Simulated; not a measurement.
NaTiS2, space group R-3m: a test of the smearing width, run with an electronic-structure code through its Python package.

Script `natis2.py`:
```python
"""How the energy of NaTiS2 depends on the smearing."""

import warnings

import dft as az

warnings.simplefilter("ignore", az.DeckWarning)

xtal = (
    az.Lattice.from_parameters(3.469, 3.469, 20.58, alpha=90, beta=90, gamma=120)
    .space_group(166)
    .atom("Na", [1 / 3, 2 / 3, 1 / 6])
    .atom("Ti", [0.0, 0.0, 0.0])
    .atom("S", [0.0, 0.0, 0.274])
    .primitive()
)

calculation = (
    xtal.calculation()
    .kpoints(5)
    .eigensolver("auto", full_accuracy=True)
    .accuracy("medium")
    .functional(az.Functional.PBESOL)
    .basis(530)
    .scf(extra_bands=16, lower_state_search="standard", self_checks="high")
    .stress()
)

rows = []
for value in [0.25, 0.15, 0.1, 0.05, 0.025]:
    rep = calculation.occupations("gaussian", width=value).run().report
    rows.append((value, rep["free_energy_ev"] / len(rep["lattice"]["sites"]), rep["n_iterations"], sum(rep["stress_gpa"][i][i] for i in range(3)) / 3, rep["n_kpoints"]))

print("  width (eV)   F/atom (eV)    iterations       P (GPa)      k-points")
for row in rows:
    print(f"{str(row[0]):>12s}  {row[1]:12.5f}  {row[2]:12d}  {row[3]:12.3f}  {row[4]:12d}")

# differences from the last row
for row in rows[:-1]:
    shift = 1000 * (row[1] - rows[-1][1])
    print(f"{row[0]}: {shift:+.2f} meV/atom" + ("  (within 2 meV)" if abs(shift) < 2 else ""))
```

Its results, one of them left out:

| width (eV) | F less the first row (meV/atom) |
| --- | --- |
| 0.025 | 0.00 |
| 0.05 | -0.21 |
| 0.1 | -1.25 |
| 0.15 | -3.14 |
| 0.25 | ? |

What is the missing value at a width of 0.25 eV?

For this scheme F falls about as the square of the width where the density of states is smooth. A straight line through the rows shown, against the width squared, has slope -144.4 meV/eV² and intercept 0.14 meV, which gives -8.89 meV at 0.25 eV. The run gave -9.26 meV, a miss of 0.37 meV.

The run is spin-unpolarised. The mesh is modest for a metal, so energies can be off by several to tens of meV an atom and pressures by half a GPa or more; differences at equal mesh fare better. The narrowest width needs the finest mesh, so the last row is no converged reference. Pressure is positive in compression. At these settings the cell as given stands under about 8 GPa, so it isn't at this functional's equilibrium volume. The starting cell is as deposited in a crystallographic database; the results hold for this polymorph, which needn't be the stable one. Run time: 25 s on 1 thread of Arm Neoverse V1, on a shared host, peak memory 0.42 GiB.
